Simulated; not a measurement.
Rb3Na: what symmetry allows forces and stress to be

```
Rb Na
1.0
    -3.91108    3.29876    6.55900
     3.22511   -3.29876    6.21235
     3.91108    3.29876   -6.55900
Rb Na
3 1
Direct
  0.73910 0.28678 0.51148
  0.22470 0.71322 0.45232
  0.54947 0.50000 0.04947
  0.98673 0.00000 0.98673
```

All numbers below come from an electronic-structure code, DFT PBE, scalar-relativistic, plane waves, PAW.

Cutoff 420 eV; k points 8×8×8 on the computed 4-atom cell (Γ-centred); Gaussian smearing, width 0.10 eV; no spin polarisation.

This distorted cell has space group C2, with 2 operations.

Q: Without a calculation: in which directions can each atom feel a force?

A: A force must be left unchanged by every operation that keeps its atom in place, so it lies in the space that those operations leave fixed. Atoms that the group maps onto each other feel forces of one size.
```
atom site symmetry operations at the site equivalent to atom allowed force (Cartesian)
 Rb1              1                       1                   1              any direction
 Rb2              1                       1                   1              any direction
 Rb3              2                       2                   3   along (0.00, 1.00, 0.00)
 Na4              2                       2                   4   along (0.00, 1.00, 0.00)
```

That leaves 5 independent force components of 12, tied by 1 condition that the forces sum to zero, so 4 remain. A relaxation in this cell that keeps the symmetry moves the atoms in these directions alone.

Q: And the stress tensor?

A: It must be invariant under the point group, which leaves 4 independent components: yz, xy vanish.

Q: Do the computed values obey this?

A: Yes. Forces (eV/Å):
```
Rb1 -0.113  0.085 -0.106
Rb2  0.113  0.085  0.106
Rb3  0.000 -0.195  0.000
Na4  0.000  0.025  0.000
```

Stress (GPa, compression positive, xx yy zz yz xz xy): -0.03 0.15 0.12 0.00 0.09 0.00. The program imposes the same operations on density, forces and stress, so this confirms the analysis and is no independent test of the calculation.

The PBE single point behind this (4 atoms in its input) took 64 s (wall time) on one thread (processor not recorded). The program was a development build.
